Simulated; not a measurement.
# From barrier to diffusion: H in GaP

These are results of DFT PBE, scalar-relativistic, plane waves, PAW, not measurements. Settings: 420 eV cutoff, 2×3×3 k-mesh, shifted by half a step, Gaussian smearing of 0.02 eV, no spin polarisation.

Host crystal, relaxed:

```
Ga P
1.0
     3.88110    0.00000    0.00000
    -1.94055    3.36113    0.00000
     0.00000    0.00000    6.39383
Ga P
2 2
Direct
  0.66667 0.33333 0.49995
  0.33333 0.66667 0.99995
  0.66667 0.33333 0.87405
  0.33333 0.66667 0.37405
```

In a supercell of 12 host sites with charge -1, interstitial H hops to an equivalent place, moving 3.20 Å. Climbing-image nudged elastic band at fixed cell; the order of the saddle wasn't checked, and the small cell leaves errors of about a tenth of an eV. Zero-point motion and tunnelling, which matter for H, are left out.

| image | path (Å) | E − E(0) (eV) |
| --- | --- | --- |
| 0 | 0.00 | 0.000 |
| 1 | 0.66 | 0.131 |
| 2 | 1.31 | 0.638 |
| 3 | 1.97 | 1.014 |
| 4 | 2.60 | 0.662 |
| 5 | 3.23 | 0.251 |
| 6 | 3.85 | 0.000 |

What are the barriers forward and back, and what attempt frequency does the shape suggest?

Forward 1.01 eV, back 1.01 eV, the ends being level. For a sinusoidal profile E_b sin²(πx/l), with the H atom alone moving, ν = (1/l)√(E_b/2m) = 2.2×10¹³ s⁻¹, within an order of magnitude of the customary 10¹³ s⁻¹; a true prefactor needs the vibrations at the minimum and at the saddle.

With ν = 10¹³ s⁻¹, give the forward jump rate along this one path, the wait 1/k for that jump, the diffusivity D ≈ l²k and the distance √(Dt) covered in an hour at 300, 600 and 1000 K, taking the host as solid throughout.

k = ν exp(−E_b/k_BT):
| T (K) | k (1/s) | wait (s) | D (cm²/s) | √(Dt) in 1 h (nm) |
| --- | --- | --- | --- | --- |
| 300 | 9.2×10⁻⁵ | 1.1×10⁴ | 9.4×10⁻²⁰ | 0.18 |
| 600 | 3.0×10⁴ | 3.3×10⁻⁵ | 3.1×10⁻¹¹ | 3340 |
| 1000 | 7.7×10⁷ | 1.3×10⁻⁸ | 7.9×10⁻⁸ | 1.7×10⁵ |

D = l²k holds for six equivalent jumps in three dimensions (z l²k/6) and is a scale otherwise. Long-range transport needs a connected net of such jumps, and traps slow it. D is that of an interstitial already there. An error of 0.1 eV in the barrier changes k by a factor of 48 at 300 K and 3.2 at 1000 K.

Cost: 1 run of about 7.8 core-minutes, on Arm Neoverse V2 (shared hosts).